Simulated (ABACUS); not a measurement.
**TiSi: single point with PBE**

TiSi:

```
CELL_PARAMETERS angstrom
3.79895 0.00000 0.00000
0.00000 1.80670 2.13948
0.00000 -1.80670 2.13948
ATOMIC_POSITIONS crystal
Ti 0.00000 0.04484 0.04484
Si 0.50000 0.55666 0.55666
```

The cell comes from a database or a generator and needn't be the stable form of this composition.

* Program: ABACUS 3.10.1
* Task: single point
* Functional: PBE
* Potentials or basis: PseudoDojo NC SR 0.4.1 PBE standard
* Cutoff: 1361 eV
* Density cutoff: 5442 eV
* Basis: DZP LCAO (the cutoffs set its grid)
* k mesh: 5 × 7 × 7
* Occupations: fermi-dirac, width 0.05 eV
* Spin: no spin polarisation

```yaml
Pressure: 1.1 GPa
Largest_force: 0.052 eV/Å
Band_gap_on_the_k_mesh: none (metal or under the smearing width)
Mulliken_charges: Ti +0.27; Si -0.27 e
```

Forces on the atoms (eV/Å):
```
Ti   0.000  0.000  0.052
Si   0.000  0.000 -0.052
```

Stress tensor (GPa, compression positive):
```
 2.07  0.00  0.00
 0.00  2.92  0.00
 0.00  0.00 -1.81
```

Levels at points of the mesh, in eV from the Fermi level:
| k point | band 4 | band 5 | band 6 | band 7 | band 8 | band 9 | band 10 | band 11 | band 12 |
| --- | --- | --- | --- | --- | --- | --- | --- | --- | --- |
| (0.00, 0.00, 0.00) | -32.61 | -11.72 | -2.38 | -1.68 | -1.08 | 1.62 | 2.35 | 2.82 | 5.09 |

Wall time 5.7 s on 4 MPI ranks on Intel(R) Xeon(R) 6975P-C (Granite Rapids) (shared host), peak memory 0.4 GiB a rank.

Caveat: the atomic orbitals were generated for these runs and aren't a published set; Mulliken charges move with the basis; the basis of atomic orbitals isn't converged, which shifts pressures, moduli and gaps.
